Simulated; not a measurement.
## Relaxing Na2Te

Level of theory: DFT PBEsol, scalar-relativistic, plane waves, PAW. Settings: 420 eV cutoff, 6×6×4 k-mesh, Gaussian smearing of 0.02 eV, no spin polarisation.

What was changed: biaxial strain in the a-b plane, c and atoms relaxed: -3.0 %.

Command:

```bash
dft run input.yaml --threads 1 --pin off --max-ram 2560MiB --backend cpu --events-out ev --progress --plain --runs-dir out
```

Input:

```yaml
crystal:
  lattice:
    - [3.514073151, 3.514073151, 0.0]
    - [-3.514073151, 3.514073151, 0.0]
    - [0.0, 0.0, 7.3759308612]
  atoms:
    - { symbol: Na, position: [0.0, 0.5, 0.75] }
    - { symbol: Na, position: [0.5, 0.0, 0.75] }
    - { symbol: Na, position: [0.5, 0.0, 0.25] }
    - { symbol: Na, position: [0.0, 0.5, 0.25] }
    - { symbol: Te, position: [0.0, 0.0, 0.0] }
    - { symbol: Te, position: [0.5, 0.5, 0.5] }
basis:
  ecutwfc: 420
kpoints:
  mp_grid: { grid: [6, 6, 4] }
hamiltonian:
  xc: pbesol
scf:
  occupations: { method: gaussian, width: 0.02 }
output:
  forces: true
  stress: true
  eigenvalues: true
relax:
  adjacent_minimum: "off"
  f_tol: 0.008
  max_steps: 40
  cell: { stress_tol: 0.015, fix: [a, b, gamma] }
```

F is the free energy. Steps run on the plane waves of an earlier cell, but the last one, and at times one on the way, on a freshly chosen basis, so a repeated geometry can differ a little in energy. The held parts of the cell keep their stress, so P needn't end at zero.

Steps:

```csv
step,F − F(1) (eV),largest force component (eV/Å),V (Å³/atom),P (GPa)
1,0.0000,0.000,30.361,0.95
2,-0.0007,0.000,30.472,0.86
3,-0.0008,0.000,30.550,0.80
4,-0.0009,0.000,30.550,0.80
```

Relaxed structure:

```yaml
crystal:
  lattice:
    - [3.51407, 3.51407, 0.00000]
    - [-3.51407, 3.51407, 0.00000]
    - [0.00000, 0.00000, 7.42190]
  atoms:
    - { symbol: Na, position: [0.00000, 0.50000, 0.75000] }
    - { symbol: Na, position: [0.50000, 0.00000, 0.75000] }
    - { symbol: Na, position: [0.50000, 0.00000, 0.25000] }
    - { symbol: Na, position: [0.00000, 0.50000, 0.25000] }
    - { symbol: Te, position: [0.00000, 0.00000, 0.00000] }
    - { symbol: Te, position: [0.50000, 0.50000, 0.50000] }
```

It takes space group I4/mmm (No. 139, tetragonal). Conventional cell: a = 4.970 Å, b = 4.970 Å, c = 7.422 Å, α = 90.00°, β = 90.00°, γ = 90.00°. Around Na (site symmetry -4m2) lie 4 Te at 3.10 Å and 4 Na at 3.51 Å. Around Te (site symmetry 4/mmm) lie 8 Na at 3.10 Å.

The run converged. The run took 31 s on 1 thread of Intel(R) Xeon(R) Platinum 8375C CPU @ 2.90GHz (Ice Lake), with other jobs on the host, peak memory 0.55 GiB.